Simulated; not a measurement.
CdHClO: energy from the work of forces and stress

```
CELL_PARAMETERS angstrom
3.66480 0.00000 0.00000
-1.83240 3.17381 0.00000
0.00000 0.00000 10.23050
ATOMIC_POSITIONS crystal
Cd 0.33333 0.66667 0.00791
Cd 0.66667 0.33333 0.50791
H 0.00000 0.00000 0.18000
H 0.00000 0.00000 0.68000
Cl 0.33333 0.66667 0.34330
Cl 0.66667 0.33333 0.84330
O 0.00000 0.00000 0.08920
O 0.00000 0.00000 0.58920
```

These are results of DFT PBE+D3(BJ), scalar-relativistic, plane waves, PAW, not measurements.

Settings: cutoff 420 eV, Γ-centred mesh 6×6×4 on the computed 8-atom cell, Gaussian smearing of 0.02 eV; no spin polarisation.

At the start the stress (GPa, compression positive, xx yy zz yz xz xy) is 1.26 1.26 7.03 0.00 0.00 0.00 and the forces (eV/Å) are Cd1 (0.00, 0.00, 0.03); Cd2 (0.00, 0.00, 0.03); H3 (0.00, 0.00, 2.56); H4 (0.00, 0.00, 2.56); Cl5 (0.00, 0.00, -0.08); Cl6 (0.00, 0.00, -0.08); O7 (0.00, 0.00, -2.52); O8 (0.00, 0.00, -2.52). Each variant moves atoms by u and then strains the cell by ε, so an atom ends at (r + u)(1 + ε); shears are tensor components, each standing twice in ε. The starting volume is 118.99 Å³.

Variant 1: strain (xx yy zz yz xz xy, %) 3.80 3.84 4.57 0.20 -0.20 0.46, moves (Å) Cd1 (-0.048, 0.021, -0.022); Cd2 (-0.067, -0.006, 0.020); H3 (0.043, 0.006, -0.026); H4 (-0.019, 0.017, 0.064); Cl5 (-0.005, -0.004, -0.009); Cl6 (0.087, 0.025, -0.051); O7 (0.010, -0.037, -0.001); O8 (-0.002, -0.021, 0.025). There the stress is -5.49 -5.60 -4.88 -0.07 -0.09 -0.27 GPa and the forces (eV/Å) are Cd1 (0.21, -0.11, 0.09); Cd2 (0.15, -0.02, 0.02); H3 (0.01, -0.01, 1.56); H4 (0.03, -0.12, -1.47); Cl5 (-0.02, 0.00, 0.56); Cl6 (-0.06, -0.03, 0.62); O7 (-0.17, 0.13, -2.20); O8 (-0.16, 0.15, 0.82).

Variant 2: no strain, moves (Å) H4 (0.000, 0.000, 0.225). There the stress is 1.12 1.12 -2.80 0.00 0.00 0.00 GPa and the forces (eV/Å) are Cd1 (0.00, 0.00, 0.19); Cd2 (0.00, 0.00, 0.19); H3 (0.00, 0.00, 2.60); H4 (0.00, 0.00, -4.45); Cl5 (0.00, 0.00, -0.15); Cl6 (0.00, 0.00, -0.06); O7 (0.00, 0.00, -2.62); O8 (0.00, 0.00, 4.30).

Variant 3: strain (xx yy zz yz xz xy, %) 4.12 0.34 -1.10 1.10 -0.78 1.90, moves (Å) Cd1 (-0.041, -0.024, -0.032); Cd2 (0.128, 0.076, -0.116); H3 (0.010, -0.143, 0.036); H4 (0.144, -0.001, 0.044); Cl5 (-0.105, 0.033, 0.126); Cl6 (-0.036, -0.129, -0.007); O7 (-0.089, 0.013, 0.046); O8 (-0.011, 0.175, -0.098). There the stress is 0.09 0.60 1.56 -1.22 -0.68 -0.95 GPa and the forces (eV/Å) are Cd1 (-0.03, 0.00, 0.43); Cd2 (-1.49, 0.18, 0.91); H3 (0.24, -0.20, 2.89); H4 (-0.66, 0.67, -3.27); Cl5 (0.62, 0.39, -1.33); Cl6 (-0.07, 0.20, 0.00); O7 (-0.15, 0.01, -3.28); O8 (1.53, -1.25, 3.65).

Variant 4: strain (xx yy zz yz xz xy, %) -2.32 -2.32 -0.82 0.00 0.00 0.00, moves (Å) Cd1 (0.000, 0.000, 0.042); Cd2 (0.000, 0.000, 0.042); H3 (0.000, 0.000, -0.041); H4 (0.000, 0.000, -0.041); Cl5 (0.000, 0.000, -0.008); Cl6 (0.000, 0.000, -0.008); O7 (0.000, 0.000, 0.007); O8 (0.000, 0.000, 0.007). There the stress is 6.61 6.61 19.62 0.00 0.00 0.00 GPa and the forces (eV/Å) are Cd1 (0.00, 0.00, -0.38); Cd2 (0.00, 0.00, -0.38); H3 (0.00, 0.00, 6.81); H4 (0.00, 0.00, 6.81); Cl5 (0.00, 0.00, -0.19); Cl6 (0.00, 0.00, -0.19); O7 (0.00, 0.00, -6.24); O8 (0.00, 0.00, -6.24).

**Question.** Estimate each change of free energy from forces and stresses by the trapezoid rule along the path (r + tu)(1 + tε), t from 0 to 1, and compare with the computed change.

**Answer.** The derivative of the energy along the path is −F·u(1 + tε) for the atoms and −V σ(1 + tε)⁻¹ : ε for the cell, with F, σ and V taken at t (σ positive in compression; 1 eV/Å³ = 160.2 GPa). Averaging t = 0 and t = 1 gives, in meV per atom:
```tsv
variant	work on atoms	work on cell	sum	computed
1	10.0	13.2	23.2	28.9
2	26.5	0.0	26.5	53.7
3	65.5	4.0	69.5	71.6
4	56.9	26.3	83.3	81.2
```

The rule is exact for a quadratic energy surface and overshoots a term ct³ by c/2, so the difference between the last two columns measures the net anharmonic part along the path (terms of opposite sign can cancel, and the finite basis adds a little): 3 to 51 % here. The largest difference belongs to a path far outside the harmonic range.

Cost: 5 runs of about 1.8 core-minutes in all, on Intel Xeon Processor @ 2.70GHz (shared hosts).